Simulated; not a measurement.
BaZn2As2 under changes of volume

One of the cells (22.983 Å³/atom); the others are scaled copies at fixed shape and fractional positions:

```xyz
5
Lattice="-2.0538 2.0538 6.8110 2.0538 -2.0538 6.8110 2.0538 2.0538 -6.8110" Properties=species:S:1:pos:R:3 pbc="T T T"
Ba    0.0000    0.0000    0.0000
As    0.0000    0.0000    4.9228
As    0.0000    0.0000    8.6991
Zn    2.0538    0.0000    3.4055
Zn    0.0000    2.0538    3.4055
```

The cell is a database's computed one.

```yaml
Program: an electronic-structure code
Functional: PBEsol
Potentials_or_basis: all-electron LAPW, scalar-relativistic
Cutoff: 286 eV (chosen from the basis error)
Basis_error_allowed: 0.001 eV/atom
k_mesh: 9 × 9 × 9
Occupations: fermi-dirac, width 0.05 eV
Spin: no spin polarisation
```

| volume (Å³/atom) | energy over the lowest point (meV/atom) | pressure (GPa) | largest force (eV/Å) |
| --- | --- | --- | --- |
| 21.604 | 5.85 | 2.5 | 0.576 |
| 22.064 | ? | ? | ? |
| 22.523 | 0.00 | -0.3 | 0.320 |
| 22.983 | 2.69 | -1.5 | 0.207 |
| 23.443 | 8.59 | -2.6 | 0.103 |
| 23.902 | 17.38 | -3.5 | 0.007 |
| 24.362 | 28.73 | -4.4 | 0.083 |

Task: What does the run at 22.064 Å³/atom give?

Result: Energy over the lowest point 0.91 meV/atom; pressure 1.0 GPa; largest force 0.443 eV/Å.

Worked out: A Birch-Murnaghan fit of order 3 (a polynomial in V^(-2/3)) to the other rows has its minimum at 22.40 Å³/atom with B0 = V·E''(V) = 63 GPa and B' = 4.5 at fixed shape and positions, which overstates the stiffness. It gives 0.91 meV/atom at 22.064 Å³/atom, against the run's 0.91, and -dE/dV = 1.0 GPa, against 1.0.

Energies are extrapolated to zero smearing.

Run times: 7 timed runs behind this (PBEsol single point; inputs of 5 atoms) took 35 to 41 s of wall time each (median 38 s), on 4 threads of AMD EPYC 7R13 (Zen 3). Launch command: `dft run input.yaml --threads 4 --pin off --max-ram 12288MiB --backend cpu --events-out ev --progress --plain --runs-dir out`. The hosts were shared with other jobs. The program was a development build.
